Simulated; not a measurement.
Method: DFT PBE, scalar-relativistic, plane waves, PAW. Settings: cutoff 420 eV, Γ-centred meshes spaced at most about 0.3 Å⁻¹, and about 0.25 Å⁻¹ or finer for metals (2π included), Gaussian smearing. No spin polarisation in the final relaxations.

All energies are static (0 K, no zero-point motion).

Compare these two cells of In₂Cu, each relaxed at this level.

A.

```
In Cu
1.0
     5.08541    0.00000    0.00000
    -2.54270    4.40409    0.00000
     0.00000    0.00000    2.97202
In Cu
2 1
Direct
  0.33333 0.66667 0.00000
  0.66667 0.33333 0.00000
  0.00000 0.00000 0.50000
```

B.

```
In Cu
1.0
    -1.91940    2.04948    4.07760
     1.91940   -2.04948    4.07760
     1.91940    2.04948   -4.07760
In Cu
2 1
Direct
  0.67083 0.67083 0.00000
  0.32917 0.32917 0.00000
  0.00000 0.00000 0.00000
```

Problem. Which would you expect to be lower, and how large is the difference?

Solution. B is lower, by 164 meV/atom. A has space group P6/mmm (No. 191), 22.2 Å³/atom and no gap on its mesh; B has space group Immm (No. 71), 21.4 Å³/atom and no gap. Counting all near atoms (those within 1.25 times the shortest distance at each site; a plus sign parts nearer from farther groups), A has In 5+6, Cu 2+12 and B has In 2+8, Cu 2+8. The denser one is the lower, and pressure would at first widen the difference. Even the lower one lies +0.17 eV/atom against the reference forms of the elements (uncorrected), so neither is stable at this level. In A, In is surrounded by 5 In at 2.94–2.97 Å and 6 Cu at 3.29 Å; Cu is surrounded by 2 Cu at 2.97 Å and 12 In at 3.29 Å. In B, In has 1 Cu at 2.68 Å, 1 In at 2.79 Å, 4 In at 3.09 Å and 4 Cu at 3.13 Å; around Cu lie 2 In at 2.68 Å and 8 In at 3.13 Å. Both come from invented guesses. A third cell relaxed alike, in I4/mcm (a Materials Project cell), lies 48 meV/atom below the lower of the two.

Cells relaxed within their symmetry can be saddle points.

Time and hardware: 3 of the runs behind this (PBE cell relaxation; inputs of 3 to 6 atoms) needed 93 s to 7.5 min of wall time each, on one thread of Arm Neoverse V2. Launch command: `dft run input.yaml --threads 1 --pin off --max-ram 2560MiB --backend cpu --events-out ev --progress --plain --runs-dir out`. The hosts were shared, and the program was a development build.
